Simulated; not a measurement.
Ga₂AsP (R3m) from a database structure, relaxed with r2SCAN. The symmetry is R3m (No. 160, trigonal); a = 3.930 Å, c = 19.260 Å in the conventional setting, 21.47 Å³ an atom. Ga has 3 P at 2.39 Å and 1 As at 2.45 Å; Ga has 1 P at 2.36 Å and 3 As at 2.42 Å; P has 4 Ga at 2.36–2.39 Å; As has 4 Ga at 2.42–2.45 Å.

```
Ga P As
1.0
     1.96493    1.13445    6.41996
    -1.96493    1.13445    6.41996
     0.00000   -2.26890    6.41996
Ga P As
2 1 1
Cartesian
  0.0000 0.0000 19.2139
  0.0000 0.0000 9.6774
  0.0000 0.0000 12.0384
  0.0000 0.0000 2.4051
```

The questions ask for values computed with an electronic-structure code on this geometry. Non-magnetic throughout; all numbers are computed.

Q: Is there a gap with LDA, and of what kind?

A: With LDA the gap is 0.80 eV and direct, at Γ.

Q: Estimate the gap with PBE on 8×8×8.

A: PBE gives a direct gap of 1.00 eV at Γ. The gap differs by +0.20 eV from LDA's.

Q: Estimate the gap with PBE+SOC on 8×8×8.

A: PBE+SOC gives a direct gap of 0.91 eV at Γ. Spin-orbit coupling itself accounts for -0.09 eV. The gap differs by +0.11 eV from LDA's.

Q: Relaxed again with PBEsol, is the cell stable at the zone centre, and where do its optical modes lie?

A: The zone-centre optical frequencies run from 67 to 351 cm⁻¹, none imaginary (the rest of the zone wasn't tested). With the long-range field the highest mode reaches 369 cm⁻¹. By the program's warning the force constants, and with them frequencies and ε⁰, aren't converged on this mesh.

Q: What do these levels agree on?

A: Spin-orbit coupling moves the least or the direct gap by up to 0.09 eV, so it is at the margin where a tenth of an eV counts. Among these functionals the gap stays direct.

Only the levels marked +SOC include spin-orbit coupling.

Time and hardware: 8 timed runs behind this needed 8.7 s to 3.2 min of wall time each (median 26 s), on 2 threads of Arm Neoverse V2. Among them: LDA single point (4 atoms), 8.7 s; PBE band structure (4 atoms), 9.7 s; r2SCAN single point (4 atoms), 22 s; PBEsol relaxation (4 atoms), 27 s; r2SCAN relaxation (4 atoms), 80 s; PBEsol phonon run, 3.2 min. Each time covers all that its run computed. The hosts were shared with other jobs. The program was a development build.
